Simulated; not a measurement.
# TiW (Cmmm): settings compared

The runs below take TiW through projected density of states, with PBE0, r2SCAN0.

Program: an electronic-structure code. These are calculated values, not measurements. Logs are shortened: lines on timing, memory, paths and dates and some standing lists are left out, and cuts for length are marked.

## (1) The structure

The structure is orthorhombic, space group Cmmm (No. 65). The conventional cell has a = 3.187 Å, b = 4.509 Å, c = 4.468 Å, α = 90.00°, β = 90.00°, γ = 90.00°. W (site symmetry mmm) is surrounded by 4 Ti at 2.74 Å and 4 W at 2.76 Å. Around Ti (site symmetry mmm) lie 4 W at 2.74 Å and 4 Ti at 2.76 Å.

The cell comes from a database or a generator and needn't be the stable form of this composition.

## (2) Projected density of states, PBE0

Contents of input.yaml:

```yaml
crystal:
  lattice:
    - [1.59372522, -2.2546343387, 0.0]
    - [1.59372522, 2.2546343387, 0.0]
    - [0.0, 0.0, 4.4681168022]
  atoms:
    - { symbol: W, position: [0.5, 0.5, 0.5] }
    - { symbol: Ti, position: [0.0, 0.0, 0.0] }
hamiltonian:
  xc: pbe0
  pseudopotentials: { kind: paw }
kpoints:
  mp_grid: { grid: [6, 6, 4] }
scf:
  occupations: { method: fermi_dirac, width: 0.05 }
  n_extra_bands: 6
output:
  forces: true
  stress: true
  eigenvalues: true
  dos: { projected: true, de: 0.05 }
```

Potentials or basis: built-in PAW.

On the command line:

```
dft run input.yaml --threads 2 --pin off --max-ram 5632MiB --backend cpu --events-out ev --progress --plain --runs-dir out
```

Output:

```text
Warning: output.stress: scf.convergence.dr2_threshold = 1e-7 eV (the SCF's general default) is looser than the 2e-10 eV advised for a printed stress (1e-10 eV for each atom of the cell: 2). What an SCF threshold leaves in a stress goes as its square root, and in the free energy as the threshold itself, and one threshold admits the most on a small cell: of the crystals measured, under no hybrid functional and no lock of the moments, on runs that ended without the residual-converged pass, on stresses that held no estimate of that error, the worst erred by over 100 MPa in a component at 1e-7 eV an atom and by under 5 at 1e-10. Set scf.convergence.dr2_threshold to 2e-10 eV or tighter. The threshold is an SCF's pass mark: one that does not reach it within its budget of iterations ends unconverged, or closes short of it on a stop that the run arms, and scf.convergence.dr2_threshold's page says what that costs each kind of run
Warning: output.stress: scf.exx.energy_threshold = 1e-6 eV is looser than the 2e-8 eV advised for a stress under a hybrid functional (1e-8 eV for each atom of the cell: 2). Every SCF of the exchange loop can meet its threshold on dr2 while the loop round them stops early: no threshold on dr2 bounds what that leaves in the stress. Set scf.exx.energy_threshold to 2e-8 eV or tighter. The threshold is the loop's pass mark: a loop that does not reach it within its budget of cycles ends unconverged, and scf.exx.energy_threshold's page has the law
Warning: RAYON_NUM_THREADS=2 ignored (pool sized by the plan → 2); use --threads N
scf.n_extra_bands = 6 over 13 filled bands (N_el = 26.0): the run solves 19 bands
Engine: dft, x86_64-unknown-linux-gnu
Pseudopotentials: kind: paw
Pseudopotential: W, paw, valence charge 14, recommended cutoff 420 eV (normal), W.paw
Pseudopotential: Ti, paw, valence charge 12, recommended cutoff 420 eV (normal), Ti.paw
Functional definition: PBE0
  parameter a = 0.25
  parameter kappa = 0.804
  parameter beta = 0.06672455060314922
  exchange = (1 - a)*pbe_x(kappa = kappa, mu = beta*pi^2/3) + a*exact_x
  correlation = pbe_c(beta = beta)
Crystal: 2 atoms, lattice volume = 32.110 Å³
Basis set: ecut = 420 eV, 633 PW (Γ), exchange–correlation on 40×40×60 points (8 copies of the dense FFT grid, shifted against one another)
Bands: 19, of which v1, the nominal top of the filled ones, is band 13 counted from 1 (12 counted from 0)
Symmetry: 8 space group operations
Space group: Cmmm (ITA 65), of the structure as read, at distance tolerance 3.2e-5 Å
k-points: 39 of 144
Non-local potential: W, projectors of the file, l = 0: 3, l = 1: 2, l = 2: 2, l = 3: 1
Non-local potential: Ti, projectors of the file, l = 0: 3, l = 1: 2, l = 2: 3, l = 3: 1
PAW form: soft (Blöchl's): semilocal exchange-correlation on the pseudo side does not see the compensation charge
PAW frozen core: W, regenerated for the run's functional, and the local potential with it (the file was generated under x = pbe(κ = 0.804, μ = 0.2195149727645171), c = pbe(β = 0.06672455060314922))
PAW frozen core: Ti, regenerated for the run's functional, and the local potential with it (the file was generated under x = pbe(κ = 0.804, μ = 0.2195149727645171), c = pbe(β = 0.06672455060314922))
PAW one-centre angular grid: W, 590 points (default); XC on 64 Gauss nodes
PAW one-centre angular grid: Ti, 590 points (default); XC on 64 Gauss nodes
Initial density: superposition of atomic densities (neutral atoms: chi_scale 0, normalization atom), corrected by the library's trained network
Initial wavefunctions: pseudopotential atomic-orbital guess
Functional: x = pbe(κ = 0.804, μ = 0.2195149727645171), c = pbe(β = 0.06672455060314922), warm-up for x = 0.75 pbe(κ = 0.804, μ = 0.2195149727645171) + 0.25 exact, c = pbe(β = 0.06672455060314922)
SCF iter   1: F=—  HF=-12884.515807 eV  |F-HF|=—  |Δ(HF+E_count)|=         —  Δρ=8.27e-3  dr2=3.58e-2  ethr=1.77e-3  ⟨swp⟩=4.9  Hψ=2744  notcnv=0
preconditioner: auto → none  [metal: Δε(μ)=0.012 eV  Ē_g=5.091 eV  σ=0.050 eV  W_gap=0.06  n_scr=6 (ndim 8)  ℏωp=20.7 eV  f_vac=0.000  D(μ)=3.49/eV (n_scr^D=42)  sad-step TF]
SCF iter   2: F=—  HF=-12884.511734 eV  |F-HF|=—  |Δ(HF+E_count)|=   4.07e-3  Δρ=5.97e-3  dr2=2.94e-2  ethr=1.38e-4  ⟨swp⟩=2.3  Hψ=1470  notcnv=0
iter 3 solved again at ethr=5.53e-6 eV; its pass at ethr=1.13e-4 eV (dr2=1.44e-3 eV) is discarded
SCF iter   3: F=—  HF=-12884.508209 eV  |F-HF|=—  |Δ(HF+E_count)|=   3.53e-3  Δρ=2.07e-3  dr2=1.47e-3  ethr=5.53e-6  ⟨swp⟩=2.8  Hψ=2821  notcnv=0
SCF iter   4: F=—  HF=-12884.507784 eV  |F-HF|=—  |Δ(HF+E_count)|=   4.25e-4  Δρ=7.95e-4  dr2=3.64e-4  ethr=5.53e-6  ⟨swp⟩=3.1  Hψ=1427  notcnv=0
SCF iter   5: F=—  HF=-12884.507737 eV  |F-HF|=—  |Δ(HF+E_count)|=   4.72e-5  Δρ=1.75e-4  dr2=1.47e-5  ethr=1.40e-6  ⟨swp⟩=2.9  Hψ=1308  notcnv=0
SCF iter   6: F=—  HF=-12884.507737 eV  |F-HF|=—  |Δ(HF+E_count)|=   2.10e-7  Δρ=2.10e-5  dr2=5.25e-8  ethr=5.67e-8  ⟨swp⟩=2.0  Hψ=2751  notcnv=0
SCF iter   7: F=—  HF=-12884.507737 eV  |F-HF|=—  |Δ(HF+E_count)|=   2.56e-8  Δρ=4.68e-6  dr2=5.53e-9  ethr=2.02e-10  ⟨swp⟩=3.9  Hψ=1724  notcnv=0
SCF iter   8: F=-12884.507737 eV  HF=-12884.507737 eV  |F-HF|=1.78e-10  |Δ(HF+E_count)|=  5.31e-10  Δρ=9.16e-7  dr2=2.55e-10  ethr=2.13e-11  ⟨swp⟩=2.5  Hψ=1298  notcnv=0
SCF 1 converged in 8 iterations: F = -12884.507737 eV  dr2 = 2.55e-10
[... 39 lines left out ...]
SCF iter   2: F=—  HF=-12882.312824 eV  |F-HF|=—  |Δ(HF+E_count)|=   9.70e-5  Δρ=7.45e-5  dr2=7.88e-4  ethr=1.20e-6  ⟨swp⟩=3.0  Hψ=1344  notcnv=0
SCF iter   3: F=-12882.315272 eV  HF=-12882.315287 eV  |F-HF|=1.48e-5  |Δ(HF+E_count)|=   2.46e-3  Δρ=3.77e-4  dr2=8.73e-5  ethr=4.79e-9  ⟨swp⟩=4.7  Hψ=2342  notcnv=0
SCF 5 stopped early in 3 iterations: F = -12882.315272 eV  dr2 = 8.73e-5
hybrid outer 4: dexx = +2.935e-3 eV, tail = 8.79e-2 eV, Δε = 4.29e-1 eV (about 3.43e-1 eV left of the loop's levels)
Frozen-core exchange: fock
SCF iter   1: F=—  HF=-12882.314977 eV  |F-HF|=—  |Δ(HF+E_count)|=         —  Δρ=2.41e-4  dr2=5.49e-5  ethr=3.51e-6  ⟨swp⟩=2.3  Hψ=1494  notcnv=0
preconditioner: auto → none  [insulator: Δε(μ)=0.374 eV  Ē_g=6.848 eV  σ=0.050 eV  W_gap=0.88  n_scr=6 (ndim 8)  ℏωp=20.7 eV  f_vac=0.000  D(μ)=0.26/eV (n_scr^D=0)]
SCF iter   2: F=—  HF=-12882.314972 eV  |F-HF|=—  |Δ(HF+E_count)|=   4.83e-6  Δρ=5.02e-5  dr2=4.03e-5  ethr=5.45e-8  ⟨swp⟩=3.0  Hψ=1314  notcnv=0
SCF iter   3: F=—  HF=-12882.315510 eV  |F-HF|=—  |Δ(HF+E_count)|=   5.38e-4  Δρ=1.38e-4  dr2=1.27e-5  ethr=1.75e-9  ⟨swp⟩=4.3  Hψ=2106  notcnv=0
SCF iter   4: F=—  HF=-12882.315509 eV  |F-HF|=—  |Δ(HF+E_count)|=   1.42e-6  Δρ=2.68e-5  dr2=4.90e-6  ethr=1.75e-9  ⟨swp⟩=3.9  Hψ=1749  notcnv=0
SCF iter   5: F=—  HF=-12882.315523 eV  |F-HF|=—  |Δ(HF+E_count)|=   1.40e-5  Δρ=5.74e-5  dr2=1.98e-6  ethr=6.45e-10  ⟨swp⟩=4.2  Hψ=1847  notcnv=0
SCF iter   6: F=—  HF=-12882.315523 eV  |F-HF|=—  |Δ(HF+E_count)|=   1.80e-7  Δρ=2.74e-6  dr2=1.29e-6  ethr=6.45e-10  ⟨swp⟩=3.2  Hψ=1459  notcnv=0
Mixer restart at iter 6: flushing history
SCF iter   7: F=—  HF=-12882.315526 eV  |F-HF|=—  |Δ(HF+E_count)|=   3.45e-6  Δρ=2.98e-5  dr2=5.49e-7  ethr=3.38e-12  ⟨swp⟩=5.1  Hψ=2694  notcnv=0
SCF iter   8: F=—  HF=-12882.315527 eV  |F-HF|=—  |Δ(HF+E_count)|=   9.25e-7  Δρ=1.80e-5  dr2=2.21e-7  ethr=3.38e-12  ⟨swp⟩=5.2  Hψ=2424  notcnv=0
SCF iter   9: F=—  HF=-12882.315528 eV  |F-HF|=—  |Δ(HF+E_count)|=   9.35e-7  Δρ=5.93e-5  dr2=2.98e-6  ethr=3.38e-12  ⟨swp⟩=5.1  Hψ=2851  notcnv=0  recentre
SCF iter  10: F=-12882.315527 eV  HF=-12882.315527 eV  |F-HF|=3.79e-9  |Δ(HF+E_count)|=   5.34e-7  Δρ=2.85e-6  dr2=6.67e-9  ethr=3.38e-12  ⟨swp⟩=5.3  Hψ=2816  notcnv=0
SCF 6 converged in 10 iterations: F = -12882.315527 eV  dr2 = 6.67e-9
  Residual-converged pass: ⟨swp⟩=1.8  Hψ=824  notcnv=0  max |occ|·‖R‖ = 2.4e-6 eV (tolerance 2.4e-6 eV)  dr2=6.68e-9  dr2_onsite=2.21e-10  max |Δocc| = 1.5e-14
hybrid outer 5: dexx = +9.697e-5 eV, tail = 1.43e-3 eV, Δε = 1.99e-2 eV (about 2.91e-3 eV left of the loop's levels)
Frozen-core exchange: fock
SCF iter   1: F=—  HF=-12882.315527 eV  |F-HF|=—  |Δ(HF+E_count)|=         —  Δρ=3.98e-6  dr2=1.20e-8  ethr=1.25e-9  ⟨swp⟩=3.8  Hψ=1745  notcnv=0
preconditioner: auto → none  [insulator: Δε(μ)=0.365 eV  Ē_g=6.849 eV  σ=0.050 eV  W_gap=0.88  n_scr=6 (ndim 8)  ℏωp=20.7 eV  f_vac=0.000  D(μ)=0.26/eV (n_scr^D=0)]
SCF iter   2: F=—  HF=-12882.315527 eV  |F-HF|=—  |Δ(HF+E_count)|=   5.12e-9  Δρ=6.88e-6  dr2=3.81e-8  ethr=4.43e-11  ⟨swp⟩=3.9  Hψ=1505  notcnv=0  defer=1
SCF iter   3: F=-12882.315527 eV  HF=-12882.315527 eV  |F-HF|=1.66e-10  |Δ(HF+E_count)|=   4.93e-9  Δρ=1.21e-6  dr2=3.02e-10  ethr=4.43e-11  ⟨swp⟩=3.4  Hψ=1395  notcnv=0  defer=1
SCF 7 converged in 3 iterations: F = -12882.315527 eV  dr2 = 3.02e-10
  Residual-converged pass: ⟨swp⟩=2.9  Hψ=1333  notcnv=0  max |occ|·‖R‖ = 2.4e-6 eV (tolerance 2.4e-6 eV)  dr2=2.86e-10  dr2_onsite=4.20e-11  max |Δocc| = 3.1e-13
hybrid outer 6: dexx = +2.807e-9 eV, tail = 1.19e-9 eV, Δε = 1.40e-4 eV (about 3.39e-5 eV left of the loop's levels), ΔF = 1.26e-29 eV/Å (tail 3.06e-30)
hybrid SCF converged: 6 outer / 33 inner (+8 warm-up), last move |dexx| = 2.81e-9 eV, tail = 1.19e-9 eV
Stability not checked: this state was not tested for a lower state beside it, because the functional holds exact exchange (a hybrid, or Hartree-Fock), whose exchange loop this test does not read (fock_operator; see scf.lower_state_search)
Free energy (F): -12882.315527 eV
Frozen-core exchange: fock
Harris-Foulkes:  -12882.315527 eV  (|F-HF|=1.66e-10)
Internal energy: -12882.313089 eV  (E = F + TS)
E sigma→0 (E₀):  -12882.314308 eV
Entropy (-TS):   -0.002438 eV (-1.219 meV/atom)
Fermi energy:    17.874687 eV
--- Per-component energies (eV) ---
  E_band       = -303.313188
  E_kinetic    = 721.180960
  E_local      = -1372.428682  (includes V_loc(G=0)·N_el)
  E_nonlocal   = 6.391491
  E_hartree    = 529.423770
  E_xc         = -281.420443
  E_vxc        = -279.018413  (∫ρ·V_xc dr)
  E_exx        = -90.258696  (= α·E_x^exact, valence–valence)
  E_paw        = -9598.973712  (= ΣΔE_a)
  E_vpaw       = -257.768742  (= ΣTr[D̂ρ^β])
  E_aug_tail   = 0.000061  (compensation charges beyond the density's cutoff)
  E_ewald      = -2793.120020
  E_core_change = -3.107817  (= ΣΔE_core)
  E_smearing   = -0.002438  (= −TS)
  E_closure    = -0.000000  (closes the sum)
  Σ components = -12882.315527   (vs F -12882.315527, Δ=0.00e0)
--- Forces (eV/Å), atoms counted from 1 ---
  atom   1  W      0.00000000     0.00000000     0.00000000
  atom   2  Ti     0.00000000     0.00000000     0.00000000
  max |Σ_I F_I| component: 6.31e-30 eV/Å
--- Stress (GPa, compression-positive) ---
       -0.734919       0.000000       0.000000
        0.000000      -0.181887       0.000000
        0.000000       0.000000      -1.645800
  P = ⅓ Tr σ = -0.8542 GPa (-8.542 kbar)
--- Band table (eV; the first three rows and the last of 39) ---
  k-point 0: bands = ["-59.6864", "-43.8710", "-22.6761", "-22.1171", "-21.8987", "-18.3177", "-18.1904", "-18.1509", "8.6256", "12.6307", "15.0958", "18.6658", "19.0771", "19.2890", "19.5092", "21.9234", "22.0431", "22.2140", "22.6951"]
  k-point 1: bands = ["-59.6862", "-43.8720", "-22.6403", "-22.1145", "-21.8990", "-18.3739", "-18.1969", "-18.1512", "9.2525", "12.6749", "15.2780", "17.4008", "19.0664", "19.1954", "19.3301", "21.6263", "21.9255", "22.0237", "22.5231"]
  k-point 2: bands = ["-59.6862", "-43.8731", "-22.6047", "-22.1118", "-21.8992", "-18.4310", "-18.2037", "-18.1516", "10.1787", "12.3752", "15.4965", "16.3832", "18.7827", "18.8521", "21.0652", "21.1973", "21.4830", "21.4979", "22.0197"]
  k-point 38: bands = ["-59.5576", "-43.7165", "-23.0834", "-22.5924", "-22.3708", "-18.8990", "-18.5045", "-18.2649", "13.0447", "14.1654", "15.2477", "15.9025", "18.3068", "19.4681", "19.6125", "20.6049", "23.6081", "25.3639", "25.9997"]
```

Wall time 79 s (2 threads of AMD EPYC (Zen 3), shared host); peak memory 1.1 GiB.

What came out:

* Free energy: -12882.3155 eV
* Pressure: -0.9 GPa
* Band gap on the k mesh: none (metal or under the smearing width)
* Density of states at the Fermi level: 1.27 states/eV per cell

Stress tensor (GPa, compression positive):
```
-0.73  0.00  0.00
 0.00 -0.18  0.00
 0.00  0.00 -1.65
```

States per cell in windows of 1 eV (zero at the Fermi level; states under -8 eV left out):
| from (eV) | total | Ti 3d | W 5d | W 6s | Ti 4s |
| --- | --- | --- | --- | --- | --- |
| -8.0 | 0.20 | 0.01 | 0.01 | 0.11 | 0.06 |
| -7.0 | 0.29 | 0.02 | 0.04 | 0.15 | 0.07 |
| -6.0 | 0.66 | 0.08 | 0.22 | 0.21 | 0.11 |
| -5.0 | 1.61 | 0.27 | 0.87 | 0.16 | 0.25 |
| -4.0 | 1.50 | 0.39 | 0.91 | 0.05 | 0.10 |
| -3.0 | 1.93 | 0.51 | 1.28 | 0.04 | 0.03 |
| -2.0 | 2.36 | 0.82 | 1.23 | 0.08 | 0.06 |
| -1.0 | 1.34 | 0.64 | 0.46 | 0.05 | 0.06 |
| 0.0 | 1.43 | 0.93 | 0.31 | 0.01 | 0.06 |
| 1.0 | 0.46 | 0.28 | 0.15 | 0.00 | 0.01 |
| 2.0 | 1.14 | 0.68 | 0.41 | 0.01 | 0.01 |
| 3.0 | 2.60 | 1.62 | 0.89 | 0.01 | 0.02 |
| 4.0 | 3.60 | 2.12 | 1.35 | 0.05 | 0.03 |
| 5.0 | 1.80 | 0.81 | 0.79 | 0.08 | 0.05 |
| 6.0 | 0.58 | 0.20 | 0.17 | 0.04 | 0.07 |
| 7.0 | 0.37 | 0.07 | 0.10 | 0.02 | 0.06 |

Caveat: the k mesh is coarse (spacing up to 0.40 Å⁻¹), so the values aren't converged, least of all with exact exchange; the PAW data sets come from PBE, with cores solved anew for the run's functional, which leaves a small shift of forces and pressure; the thresholds are loose for stress. The run has no spin-orbit coupling, so splittings on W are missing.

## (3) Projected density of states, r2SCAN0

Edit input.yaml of step 2 so:

```diff
@@ -9,3 +9,3 @@
 hamiltonian:
-  xc: pbe0
+  xc: r2scan0
   pseudopotentials: { kind: paw }
```

Potentials or basis: built-in PAW.

On the command line:

```
dft run input.yaml --threads 2 --pin off --max-ram 5632MiB --backend cpu --events-out ev --progress --plain --runs-dir out
```

Run time: 94 s. Hardware: 2 threads of AMD EPYC (Zen 3), shared host; peak memory 1.5 GiB.

The run converged. Its results:

| Item | Value |
| --- | --- |
| Free energy | -12895.8559 eV |
| Pressure | -2.1 GPa |
| Band gap on the k mesh | none (metal or under the smearing width) |
| Density of states at the Fermi level | 1.21 states/eV per cell |

Stress tensor (GPa, compression positive):
```
-1.50  0.00  0.00
 0.00 -1.87  0.00
 0.00  0.00 -2.84
```

Levels at points of the mesh, in eV from the Fermi level:
```tsv
k point	band 11	band 12	band 13	band 14	band 15	band 16
(0.00, 0.00, 0.00)	-2.86	0.80	1.27	1.33	1.75	4.19
(0.00, 0.00, -0.50)	-2.47	-1.57	0.99	1.09	3.23	3.41
(0.00, -0.50, 0.00)	-2.73	-2.31	-1.26	-0.21	3.82	3.82
(0.00, -0.50, -0.50)	-2.83	-1.34	1.18	1.35	4.16	4.34
(-0.50, -0.50, 0.00)	-4.47	-2.52	1.02	4.42	4.95	5.85
(-0.50, -0.50, -0.50)	-2.71	-2.03	0.39	1.63	1.74	2.86
```

States per cell in windows of 0.5 eV (zero at the Fermi level; states under -8 eV left out):
```
from (eV)  total  Ti 3d  W 5d  W 6s  Ti 4s
     -8.0   0.10   0.00  0.01  0.06   0.03
     -7.5   0.12   0.01  0.01  0.07   0.03
     -7.0   0.14   0.01  0.02  0.07   0.04
     -6.5   0.18   0.02  0.03  0.08   0.04
     -6.0   0.31   0.04  0.10  0.10   0.05
     -5.5   0.49   0.07  0.21  0.10   0.09
     -5.0   0.76   0.12  0.40  0.08   0.14
     -4.5   1.01   0.21  0.61  0.05   0.11
     -4.0   0.80   0.20  0.50  0.03   0.05
     -3.5   0.42   0.14  0.24  0.01   0.02
     -3.0   1.28   0.31  0.88  0.03   0.02
     -2.5   0.81   0.24  0.50  0.02   0.01
     -2.0   1.14   0.36  0.63  0.04   0.03
     -1.5   1.20   0.44  0.56  0.05   0.04
     -1.0   0.64   0.30  0.22  0.02   0.03
     -0.5   0.53   0.30  0.14  0.01   0.02
      0.0   0.71   0.46  0.13  0.01   0.04
      0.5   0.65   0.43  0.16  0.00   0.01
      1.0   0.26   0.16  0.08  0.00   0.00
      1.5   0.19   0.11  0.07  0.00   0.00
      2.0   0.37   0.22  0.13  0.00   0.00
      2.5   0.72   0.43  0.26  0.00   0.01
      3.0   1.14   0.70  0.40  0.01   0.01
      3.5   1.32   0.86  0.43  0.01   0.01
      4.0   1.32   0.82  0.47  0.01   0.01
      4.5   2.11   1.25  0.78  0.03   0.02
      5.0   1.45   0.66  0.68  0.05   0.02
      5.5   0.64   0.29  0.26  0.03   0.02
      6.0   0.33   0.12  0.12  0.02   0.03
      6.5   0.27   0.09  0.07  0.02   0.04
      7.0   0.22   0.05  0.05  0.01   0.04
      7.5   0.18   0.03  0.05  0.01   0.03
```

Caveat: the k mesh is coarse (spacing up to 0.40 Å⁻¹), so the values aren't converged, least of all with exact exchange; the PAW data sets come from PBE, with cores solved anew for the run's functional, which leaves a small shift of forces and pressure; the thresholds are loose for stress.
